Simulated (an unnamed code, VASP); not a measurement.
This is a calculation of HgTe (Coloradoite) for the unnamed code.

input.yaml

```yaml
crystal:
  lattice:
    - [0.0, 3.2145, 3.2145]
    - [3.2145, 0.0, 3.2145]
    - [3.2145, 3.2145, 0.0]
  atoms:
    - { symbol: Hg, position: [0.0, 0.0, 0.0] }
    - { symbol: Te, position: [0.75, 0.75, 0.75] }
hamiltonian:
  xc: pbesol
  pseudopotentials: { kind: paw }
  dispersion: d4
kpoints:
  mp_grid: { grid: [7, 7, 7] }
scf:
  occupations: { method: fermi_dirac, width: 0.05 }
output:
  forces: true
  stress: true
relax:
  f_tol: 0.01
  max_steps: 40
  cell: { stress_tol: 0.05 }
```

Potentials or basis: unnamed-code PAW.

Run with:

```console
$ dft run input.yaml --threads 2 --pin off --max-ram 5632MiB --backend cpu --events-out ev --progress --plain --runs-dir out
```

Problem. Translate it to VASP 6.6.1. Potentials there: VASP PAW PBE potentials, release 64 (Hg, Te).

Solution. As run (the cutoff follows the program's own potentials):

The input INCAR:

```
SYSTEM = HgTe
PREC = Accurate ; ENCUT = 600
EDIFF = 1E-7 ; ISMEAR = -1
SIGMA = 0.05 ; LREAL = .False.
LASPH = .True. ; NELM = 60
ALGO = Normal ; ISIF = 3
LWAVE = .False. ; LCHARG = .False.
GGA = PS ; IVDW = 13
IBRION = 2 ; NSW = 60
EDIFFG = -0.01
```

KPOINTS

```
regular mesh
0
Gamma
  7 7 7
  0 0 0
```

Contents of POSCAR:

```
HgTe
1.0
    0.0000000000      3.2145000000      3.2145000000
    3.2145000000      0.0000000000      3.2145000000
    3.2145000000      3.2145000000      0.0000000000
Hg Te
1 1
Direct
    0.0000000000      0.0000000000      0.0000000000
    0.7500000000      0.7500000000      0.7500000000
```

Potentials or basis: VASP PAW PBE potentials, release 64 (Hg, Te).

Command:

```bash
$ cat potpaw_PBE.64/Hg/POTCAR potpaw_PBE.64/Te/POTCAR > POTCAR
$ mpirun -np 1 vasp_std > vasp.out
```

Both were run:

|  | VASP | unnamed code | unnamed code less VASP |
| --- | --- | --- | --- |
| relaxed volume (Å³/atom) | 33.82 | 33.72 | -0.101 |
| relaxed cell length with the largest relative difference (Å) | 4.574 | 4.569 | -0.0046 |
| energy change over the relaxation (meV/atom) | -2 | -1 | +0.5 |

The two sets of potentials don't hold the same shells in valence.

Caveats: the PAW data sets were made with another functional, which shifts forces and pressure a little (VASP); pairwise dispersion overbinds metals, which lowers pressure and volume (VASP); the plane-wave basis is chosen anew once the cell has moved, so the energies of steps on either side of that aren't comparable (unnamed code); the PAW data sets come from PBE, with cores solved anew for the run's functional, which leaves a small shift of forces and pressure (unnamed code). Spin-orbit coupling is left out, which matters for the levels of Hg, Te. Zero-point motion and thermal expansion aren't in these numbers.

Run times:

|  | unnamed code | VASP |
| --- | --- | --- |
| wall time | 13 s | not given |
| run on | 2 threads | 1 core |
| processor | Intel Xeon at 2.5 GHz (Skylake/Cascade Lake) | Intel Xeon Platinum 8559C (Emerald Rapids) |
| launch command | `dft run input.yaml --threads 2 --pin off --max-ram 5632MiB --backend cpu --events-out ev --progress --plain --runs-dir out` | `mpirun -np 1 vasp_std > vasp.out` |

Each time is that of a single run on a host shared with other jobs, which can slow it. The unnamed code's time covers its whole relaxation, of 4 steps. The unnamed code was a development build.
